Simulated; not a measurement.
Theory: DFT PBE, scalar-relativistic, plane waves, PAW. All cells share a 420 eV cutoff and Γ-centred k meshes spaced about 0.3 Å⁻¹ or finer (0.25 for metals, 2π included). Collinear spin where magnetic atoms keep a moment. Cell and atoms relax within the symmetry of the start, first on a coarse mesh.

One candidate of a structure search for MnAs was built on the sites of a database cell of SbAs (R3m), with a guessed size and parallel starting moments:

```cif
data_structure
_symmetry_space_group_name_H-M 'R3m:H'
_symmetry_Int_Tables_number 160
_cell_length_a 3.5779
_cell_length_b 3.5779
_cell_length_c 9.8126
_cell_angle_alpha 90.000
_cell_angle_beta 90.000
_cell_angle_gamma 120.000
_cell_volume 108.78
loop_
_atom_site_label
_atom_site_type_symbol
_atom_site_symmetry_multiplicity
_atom_site_Wyckoff_symbol
_atom_site_fract_x
_atom_site_fract_y
_atom_site_fract_z
_atom_site_occupancy
Mn1 Mn 3 a 0.66667 0.33333 0.10423 1
As1 As 3 a 0.00000 0.00000 0.22910 1
```

Q: Where does the relaxation end?

A: It goes from R3m at 18.1 Å³/atom to Fm-3m at 17.2 Å³/atom, with ferromagnetic moments up to 3.6 μB, and is of the rock salt type. Conventional cell: a = 5.167 Å. Mn is surrounded by 6 As at 2.58 Å; As is surrounded by 6 Mn at 2.58 Å.

```yaml
crystal:
  lattice:
    - [0.00000, 2.58364, 2.58364]
    - [2.58364, 0.00000, 2.58364]
    - [2.58364, 2.58364, 0.00000]
  atoms:
    - { symbol: Mn, position: [0.00000, 0.00000, 0.00000] }
    - { symbol: As, position: [0.50000, 0.50000, 0.50000] }
```

Q: How far does this end lie above the lowest MnAs cell of the search, and what is that cell?

A: It lies 149 meV/atom above the lowest cell, into which a cell as deposited in COD also relaxes. That cell is of the nickel arsenide type. Space group P6_3/mmc (No. 194), hexagonal, a = 3.656 Å, c = 5.502 Å. Mn is surrounded by 6 As at 2.52 Å and 2 Mn at 2.75 Å; As has 6 Mn at 2.52 Å. Counting As atoms around Mn (those within 1.25 times the shortest such distance or 1.15 times the sum of covalent radii), the guess's end and the lowest cell both have Mn 6. The lowest cell has 15.9 Å³/atom and no gap on its mesh; the guess's end has none either.

The magnetic state reached may not be the lowest. The guess's end is held by its symmetry and can be a saddle point. Forms with larger cells weren't tried and may lie lower. Some structure types and database cells were kept out of the candidates from the start, so a known form may be missing.

Cost: 5 of the runs behind this (PBE cell relaxation; inputs of 2 to 4 atoms) needed 24 to 80 s of wall time each (median 39 s), on one thread of AMD EPYC 9R45 (Zen 5). Launch command: `dft run input.yaml --threads 1 --pin off --max-ram 2560MiB --backend cpu --events-out ev --progress --plain --runs-dir out`. The hosts were shared, and the program was a development build.
